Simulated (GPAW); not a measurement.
## TaRu: Fermi surface with optPBE-vdW

The system is TaRu.

```
Ta Ru
1.0
     3.05300    0.00000    0.00000
     0.00000    3.05300    0.00000
     0.00000    0.00000    3.38900
Ta Ru
1 1
Direct
  0.50000 0.50000 0.50000
  0.00000 0.00000 0.00000
```

| Quantity | Value |
| --- | --- |
| Program | GPAW 26.7.0 |
| Task | Fermi surface |
| Functional | optPBE-vdW |
| Potentials or basis | GPAW PAW data sets (gpaw-data 1.2.1), other valence |
| Cutoff | 600 eV |
| Basis | pw |
| k mesh | 9 × 9 × 8 |
| Occupations | gaussian, width 0.15 eV |
| Spin | no spin polarisation |
| Maxiter | 50 |
| Fermi k mesh | 14 × 14 × 12 |
| Data set | Ru 8, Ta 5 |

```
Band gap on the k mesh : none (metal or under the smearing width)
```

Levels at points of the mesh, in eV from the Fermi level:
| k point | band 2 | band 3 | band 4 | band 5 | band 6 | band 7 | band 8 | band 9 | band 10 | band 11 |
| --- | --- | --- | --- | --- | --- | --- | --- | --- | --- | --- |
| (0.00, 0.00, 0.00) | -5.80 | -5.58 | -2.39 | -2.39 | -1.55 | 0.37 | 1.68 | 4.18 | 4.30 | 4.30 |
| (0.00, 0.00, 0.50) | -4.77 | -3.84 | -2.50 | -1.83 | -1.83 | -0.88 | 0.04 | 0.79 | 0.79 | 2.99 |

Wall time 120 s on 1 thread of Arm Neoverse V1, with other jobs on the host, peak memory 0.39 GiB.

 The run has no spin-orbit coupling, so splittings on Ta are missing.
